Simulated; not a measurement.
KP (P2_12_12_1) from a database of computed structures at its r2SCAN geometry, run in a PAW code at 2 levels of theory. Calculated for a static, non-magnetic cell.

The r2SCAN input:
```yaml
crystal:
  lattice:
    - [6.0310453955, 0.0, 0.0]
    - [0.0, 6.5327365242, 0.0]
    - [0.0, 0.0, 11.33705369]
  atoms:
    - { symbol: K, position: [0.4005196131, 0.3823513309, 0.9155103129] }
    - { symbol: K, position: [0.9005196131, 0.1176486691, 0.0844896871] }
    - { symbol: K, position: [0.5994803869, 0.8823513309, 0.5844896871] }
    - { symbol: K, position: [0.0994803869, 0.6176486691, 0.4155103129] }
    - { symbol: K, position: [0.6682754065, 0.6502240655, 0.2187533939] }
    - { symbol: K, position: [0.1682754065, 0.8497759345, 0.7812466061] }
    - { symbol: K, position: [0.3317245935, 0.1502240655, 0.2812466061] }
    - { symbol: K, position: [0.8317245935, 0.3497759345, 0.7187533939] }
    - { symbol: P, position: [0.1690698589, 0.6870269472, 0.1015788333] }
    - { symbol: P, position: [0.6690698589, 0.8129730528, 0.8984211667] }
    - { symbol: P, position: [0.8309301411, 0.1870269472, 0.3984211667] }
    - { symbol: P, position: [0.3309301411, 0.3129730528, 0.6015788333] }
    - { symbol: P, position: [0.907831203, 0.5811781456, 0.9711701626] }
    - { symbol: P, position: [0.407831203, 0.9188218544, 0.0288298374] }
    - { symbol: P, position: [0.092168797, 0.0811781456, 0.5288298374] }
    - { symbol: P, position: [0.592168797, 0.4188218544, 0.4711701626] }
kpoints:
  mp_grid: { grid: [4, 4, 2] }
  band_path:
    path:
      - [0.0, 0.0, 0.0]
      - [0.5, 0.0, 0.0]
      - [0.5, 0.5, 0.0]
      - [0.0, 0.5, 0.0]
      - [0.0, 0.0, 0.5]
      - [0.5, 0.0, 0.5]
      - [0.5, 0.5, 0.5]
      - [0.0, 0.5, 0.5]
    npoints: 1
hamiltonian:
  xc: r2scan
scf:
  occupations: { method: fixed }
  n_extra_bands: 8
output:
  forces: true
  stress: true
  eigenvalues: true
  write_density: true
  write_potential: true
  elf: true
  volumetric_format: npy
```

Main results, then, where recorded, the levels near the gap in eV from the Fermi energy (columns number the bands from 0), one row a point of the path (Γ, X, S, Y, Z, U, R, T):
```
Crystal: 16 atoms, lattice volume = 446.671 Å³
Symmetry: 4 space group operations
Space group: P212121 (ITA 19)
```
```
Basis set: ecut = 500 eV, 11303 PW (Γ)
k-points: 18 of 32
SCF converged after 7 iterations
Free energy (F): -18422.056322 eV
Fermi energy:    5.183277 eV
--- Forces (eV/Å), atoms counted from 1 ---
  atom   1  K       0.00072      0.00014    -0.00019
  atom   2  K       0.00072    -0.00014      0.00019
  atom   3  K     -0.00072      0.00014      0.00019
  atom   4  K     -0.00072    -0.00014    -0.00019
  atom   5  K       0.00034      0.00107    -0.00021
  atom   6  K       0.00034    -0.00107      0.00021
  atom   7  K     -0.00034      0.00107      0.00021
  atom   8  K     -0.00034    -0.00107    -0.00021
  atom   9  P       0.00060      0.00180      0.00016
  atom  10  P       0.00060    -0.00180    -0.00016
  atom  11  P     -0.00060      0.00180    -0.00016
  atom  12  P     -0.00060    -0.00180      0.00016
  atom  13  P     -0.00228      0.00080      0.00155
  atom  14  P     -0.00228    -0.00080    -0.00155
  atom  15  P       0.00228      0.00080    -0.00155
  atom  16  P       0.00228    -0.00080      0.00155
--- Stress (GPa, compression-positive) ---
        0.002306       0.000000       0.000000
        0.000000      -0.001824       0.000000
        0.000000       0.000000      -0.001676
  P = ⅓ Tr σ = -0.0004 GPa (-0.004 kbar)
```
```tsv
band_51	band_52	band_53	band_54	band_55	band_56	band_57	band_58
-0.661	-0.579	-0.576	-0.174	0.000	1.358	1.952	2.298
-1.294	-1.115	-1.115	-0.753	-0.753	2.539	2.539	2.697
-1.250	-0.845	-0.845	-0.680	-0.680	2.334	2.334	2.519
-0.672	-0.395	-0.395	-0.187	-0.187	1.607	1.607	2.462
-0.761	-0.573	-0.573	-0.084	-0.084	1.701	1.701	2.006
-1.284	-1.125	-1.125	-0.964	-0.964	2.628	2.628	2.732
-1.282	-0.730	-0.730	-0.730	-0.730	2.366	2.366	2.366
-0.660	-0.400	-0.400	-0.230	-0.230	1.793	1.793	2.296
```

The r2SCAN gap is direct at Γ: 1.36 eV.

**Question.** Another run on the same cell gave
```
Basis set: ecut = 420 eV, 8701 PW (Γ)
k-points: 12 of 16
hybrid outer 1: dexx = +3.589e-2 eV, tail = 4.67e-5 eV
hybrid outer 2: dexx = +3.469e-6 eV, tail = 3.18e-8 eV, Δε = 1.60e-3 eV, ΔF = 3.05e-3 eV/Å
hybrid SCF converged: 2 outer / 12 inner (+4 warm-up)
Free energy (F): -18365.677998 eV
Fermi energy:    4.909807 eV
--- Forces (eV/Å), atoms counted from 1 ---
  atom   1  K     -0.02274      0.00778      0.02490
  atom   2  K     -0.02274    -0.00778    -0.02490
  atom   3  K       0.02274      0.00778    -0.02490
  atom   4  K       0.02274    -0.00778      0.02490
  atom   5  K     -0.01722    -0.00153    -0.02348
  atom   6  K     -0.01722      0.00153      0.02348
  atom   7  K       0.01722    -0.00153      0.02348
  atom   8  K       0.01722      0.00153    -0.02348
  atom   9  P     -0.01546      0.03383    -0.10025
  atom  10  P     -0.01546    -0.03383      0.10025
  atom  11  P       0.01546      0.03383      0.10025
  atom  12  P       0.01546    -0.03383    -0.10025
  atom  13  P       0.01346      0.07396      0.02128
  atom  14  P       0.01346    -0.07396    -0.02128
  atom  15  P     -0.01346      0.07396    -0.02128
  atom  16  P     -0.01346    -0.07396      0.02128
--- Stress (GPa, compression-positive) ---
       -0.058408       0.000000       0.000000
        0.000000       0.112761       0.000000
        0.000000       0.000000      -0.015009
  P = ⅓ Tr σ = 0.0131 GPa (0.131 kbar)
```
```tsv
band_51	band_52	band_53	band_54	band_55	band_56	band_57	band_58
-0.675	-0.592	-0.589	-0.197	0.000	1.772	2.344	2.712
-1.375	-1.180	-1.180	-0.779	-0.779	2.952	2.952	3.180
-1.327	-0.883	-0.883	-0.697	-0.697	2.750	2.750	2.964
-0.696	-0.390	-0.390	-0.197	-0.197	2.023	2.023	2.927
-0.782	-0.586	-0.586	-0.096	-0.096	2.150	2.150	2.363
-1.359	-1.174	-1.174	-1.018	-1.018	3.128	3.128	3.165
-1.361	-0.754	-0.754	-0.754	-0.754	2.792	2.792	2.792
-0.682	-0.395	-0.395	-0.241	-0.241	2.234	2.234	2.717
```
Which level of theory and mesh gave it?

**Answer.** It is HSE06, judged by the exchange loop and the size of the gap (a near hybrid could fit too), on 4×2×2; the blocks that differ from the first input, but for the band path:
```yaml
kpoints:
  mp_grid: { grid: [4, 2, 2] }
hamiltonian:
  xc: hse06
```
With HSE06 the gap is 1.77 eV and direct, at Γ. The mean stress, 0.0 GPa, is small, and the program warns that its thresholds are loose for a hybrid's stress.

The hybrids run on coarser meshes, which limits their stresses and small splittings of levels.

Totals of different functionals can't be compared.

The meshes of the hybrids are coarse, so their gaps aren't converged to the digits shown.

Timing: 5 timed runs behind this (inputs of 16 atoms) took 7.5 to 57 s of wall time each (median 16 s), on one NVIDIA H100 GPU, with 2 threads of AMD EPYC 7R13 (Zen 3). Among them: r2SCAN single point, 7.5 s; r2SCAN relaxation, 18 s; HSE06 single point, 57 s. The times give a sense of scale, and aren't a controlled comparison. The hosts were shared with other jobs. The program was a development build.
